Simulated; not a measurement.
**ScS: electron localisation function with rPW86-PBE+D3(BJ)**

ScS:

```
CELL_PARAMETERS angstrom
0.00000 2.58300 2.58300
2.58300 0.00000 2.58300
2.58300 2.58300 0.00000
ATOMIC_POSITIONS crystal
Sc 0.50000 0.50000 0.50000
S 0.00000 0.00000 0.00000
```

```yaml
Program: an electronic-structure code
Task: electron localisation function
Functional: rPW86-PBE
Dispersion: D3(BJ)
Potentials_or_basis: PseudoDojo stringent (PBE files)
Cutoff: 1061 eV
Density_cutoff: 4245 eV
k_mesh: 9 × 9 × 9
Occupations: methfessel-paxton, width 0.05 eV
Spin: non-collinear spin, program default start
```

* Pressure: 2.8 GPa
* Band gap on the k mesh: none (metal or under the smearing width)
* Net moment: 0.00 μB per cell
* Absolute moment: 0.00 μB per cell

Levels at points of the mesh, in eV from the Fermi level:
| k point | band 14 | band 15 | band 16 | band 17 | band 18 | band 19 | band 20 | band 21 | band 22 | band 23 |
| --- | --- | --- | --- | --- | --- | --- | --- | --- | --- | --- |
| (0.00, 0.00, 0.00) | -3.05 | -3.05 | -3.05 | -0.33 | -0.33 | -0.33 | -0.33 | -0.33 | -0.33 | 0.15 |

Moments on the atoms (μB; x, y, z):
```
Sc  0.00 0.00 0.00
S   0.00 0.00 0.00
```

It took 34 s on 1 thread of Arm Neoverse V1, with other jobs on the host, peak memory 0.49 GiB.

Caveat: the potentials were made for another functional, which shifts forces and pressure; pairwise dispersion overbinds metals, which lowers pressure and volume.
